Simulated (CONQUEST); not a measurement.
MgO2:

```
Mg O
1.0
     4.82861    0.00000    0.00000
     0.00000    4.82861    0.00000
     0.00000    0.00000    4.82861
Mg O
4 8
Direct
  0.00000 0.00000 0.00000
  0.50000 0.00000 0.50000
  0.00000 0.50000 0.50000
  0.50000 0.50000 0.00000
  0.08942 0.91058 0.41058
  0.58942 0.08942 0.08942
  0.91058 0.58942 0.91058
  0.41058 0.41058 0.58942
  0.58942 0.58942 0.41058
  0.08942 0.41058 0.08942
  0.41058 0.91058 0.91058
  0.91058 0.08942 0.58942
```

The cell is a database's computed one.

Base run:

```yaml
Program: CONQUEST 1.3
Functional: PBE
Potentials_or_basis: PseudoDojo NC PBE, DZ, grid cutoff 150 Ha
k_mesh: 5 × 5 × 5
Occupations: fermi-dirac, width 0.05 eV
Spin: no spin polarisation
```

Its results: band gap on the k mesh 3.88 eV, indirect (least direct gap 3.99 eV); pressure 7.1 GPa; largest force 1.394 eV/Å.

Task: After a change of settings the same cell gave: band gap on the k mesh 3.85 eV, indirect (least direct gap 3.96 eV); pressure 8.8 GPa; largest force 0.040 eV/Å. Which change was it?
A. potentials or basis from PseudoDojo NC PBE, DZ, grid cutoff 150 Ha to PseudoDojo NC PBE, SZP, grid cutoff 150 Ha
B. potentials or basis from PseudoDojo NC PBE, DZ, grid cutoff 150 Ha to PseudoDojo NC PBE, SZ, grid cutoff 150 Ha
C. potentials or basis from PseudoDojo NC PBE, DZ, grid cutoff 150 Ha to PseudoDojo NC PBE, DZP, grid cutoff 150 Ha

Result: C.

Caveats: an odd mesh through Γ misses points on the zone boundary, where band edges often lie; the basis of atomic orbitals isn't converged, which shifts pressures, moduli and gaps; the atomic basis is small (some runs); forces of over 1 eV/Å show positions far from the minimum, so gaps and moduli don't describe the material at rest (some runs).

Timing: 4 timed runs behind this (PBE single point) took 31 s to 2.1 min of wall time each, on one thread of Intel Xeon 6975P-C (Granite Rapids). Launch command: `Conquest`. The hosts were shared with other jobs.
